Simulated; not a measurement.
# PbBrF: from a migration barrier to a jump rate

Level of theory: DFT PBE+D3(BJ), scalar-relativistic, plane waves, PAW. The runs took a 420 eV cutoff, a Γ-centred 4×4×4 mesh and Gaussian smearing (0.05 eV). Spin–orbit coupling is left out, which can shift energies with elements as heavy as these. No spin polarisation.

In a supercell of 24 sites an atom of Br jumps into a neighbouring Br vacancy, a = 3.71 Å from site to site in the perfect crystal, with a cell charge of +1 (uniform background, no finite-size correction). The half-way point, relaxed in its symmetry, lies 0.648 eV above the relaxed vacancy. Take it as the barrier; the order of the saddle wasn't checked, and the cell is small.

With an assumed attempt frequency of 10¹³ s⁻¹, how often does the jump happen, and how fast does the vacancy diffuse?

Transition-state theory gives Γ = ν exp(−E/k_BT), and one such jump direction contributes Γa²/6 to the vacancy's diffusion coefficient averaged over directions:

```
T (K) E/k_BT      Γ (1/s)  Γa²/6 (cm²/s)
  300    25.0   1.3 × 10^2   3.0 × 10^-14
  600    12.5   3.6 × 10^7    8.3 × 10^-9
 1000     7.5   5.4 × 10^9    1.2 × 10^-6
 1500     5.0  6.7 × 10^10    1.5 × 10^-5
```

The rate reaches one jump a second at T = E/(k_B ln 10¹³) = 251 K. The number of equivalent jumps multiplies D if they link up through the crystal; a hop between two sites alone gives no long-range diffusion, which then waits on a higher barrier. In either case the atoms' own diffusion carries the vacancy concentration and a correlation factor besides. Rows above the melting point are formal, and so are rows where E/k_BT falls under about 3, since the theory needs rare jumps.

How much does an error of 0.1 eV in the barrier matter?

It multiplies the rate by exp(0.1 eV/k_BT): 48 at 300 K and 3.2 at 1000 K, more than the usual doubt about ν at low temperature.

Cost: 2 runs of about 18 core-minutes in all, on Intel Xeon Platinum 8375C (Ice Lake) (shared hosts).